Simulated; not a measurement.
## How NiS converges under different mixers and occupations

System: NiS, the coordinates of a database entry, unrelaxed (space group R3m); the cell holds 6 atoms. Forces or pressure are large there, so the entry is far from the computed equilibrium and may be faulty or of a sample under other conditions, or the chosen U doesn't suit it. Source: COD entry 1538656; the sample's temperature and pressure aren't taken into account, and it need not be the stable phase.

```yaml
crystal:
  lattice:
    - [4.79909, 2.77076, 1.04939]
    - [-4.79909, 2.77076, 1.04939]
    - [0.00000, -5.54152, 1.04939]
  atoms:
    - { symbol: S, position: [0.71400, 0.71400, 0.36100] }
    - { symbol: S, position: [0.36100, 0.71400, 0.71400] }
    - { symbol: S, position: [0.71400, 0.36100, 0.71400] }
    - { symbol: Ni, position: [0.00000, 0.00000, 0.26400] }
    - { symbol: Ni, position: [0.26400, 0.00000, 0.00000] }
    - { symbol: Ni, position: [0.00000, 0.26400, 0.00000] }
```

Site labels below count the atoms in this order, from 1.

All numbers below come from DFT, r2SCAN+U, PAW, plane waves, scalar-relativistic (development build ahead of 0.2.0).

* Hubbard term (Dudarev form): U − J = 3.5 eV on Ni d, on Löwdin-orthonormalised all-electron atomic orbitals
* Plane-wave cutoff: 500 eV
* k-point mesh: 5×5×5 (Γ-centred)
* Occupations: Fermi–Dirac smearing, 0.05 eV
* Spin: collinear, starting moments Ni4 2.00, Ni5 2.00, Ni6 2.00 μB

Moments by site are taken inside atomic spheres; the rest lies between them.

The starting density is a sum of atomic densities. β is the mixing step of the charge; the magnetisation has a step of its own, which the program sets unless it is named.

A static U favours moments and orbital order; the result depends on U and need not be the measured state. Only one magnetic start was run, with no search, so the state need not be the lowest.

The run was started with:
```sh
dft run input.yaml --threads 2 --pin off --max-ram 5120MiB --backend cpu --events-out ev --progress --plain --runs-dir out
```

Machine: 2 threads of Arm Neoverse N1, with other jobs on the host.

Each row changes the named settings. The search for lower states is off throughout, and rows that name a mixer don't switch to direct minimisation unless they say so. “A, then B” is a new run with the settings A changed by B. Counts include iterations that the program adds to test a close or to solve more bands, and some failed runs stop two short of their limit.

| settings | iteration limit | outcome | wall time (s) | result against the default run |
| --- | --- | --- | --- | --- |
| default SCF settings | default | converged in 20 iterations | 76 | reference |
| Fermi–Dirac width 0.001 eV, no switch to direct minimisation | 40 | converged in 19 iterations | 77 | free energy shifted by +1.1 meV/atom, zero-width estimate shifted by +0.1 meV/atom, forces change by up to 0.014 eV/Å |
| one k-point (Gamma), no switch to direct minimisation | 40 | not converged after 40 iterations | 51 | wanders |
| one k-point (Gamma), no switch to direct minimisation, then iteration limit raised to 200 | 200 | not converged after 200 iterations | 250 | wanders |
| linear mixing, β 0.4, Kerker | 40 | converged in 39 iterations | 130 | the same free energy |
| direct minimisation | 150 | converged in 21 iterations | 210 | the same free energy |
| cold smearing, width 0.15 eV | 40 | converged in 20 iterations | 63 | free energy shifted by +0.8 meV/atom, zero-width estimate shifted by -0.4 meV/atom, forces change by up to 0.010 eV/Å |
| Broyden, β 0.4, magnetisation mixing 0.1 | 40 | converged in 23 iterations | 91 | the same free energy |
| Broyden, β 0.5, history 2, no preconditioner | 40 | converged in 25 iterations | 99 | the same free energy |
| Anderson, β 1.0, history 8, no preconditioner | 40 | converged in 21 iterations | 94 | the same free energy |
| Anderson, β 0.5, backtracking line search | 40 | converged in 18 iterations | 75 | the same free energy |

With the default settings (Broyden mixing, preconditioner Kerker) the run converges, ferromagnetic, site moments Ni4 1.27, Ni5 1.27, Ni6 1.27 μB, total 4.00 μB per cell, no gap on the k-mesh. At the default threshold and band count the same state takes 18 iterations at best (“Anderson, β 0.5, backtracking line search”) and 39 at worst (“linear mixing, β 0.4, Kerker”). 2 of 11 runs gave no result.
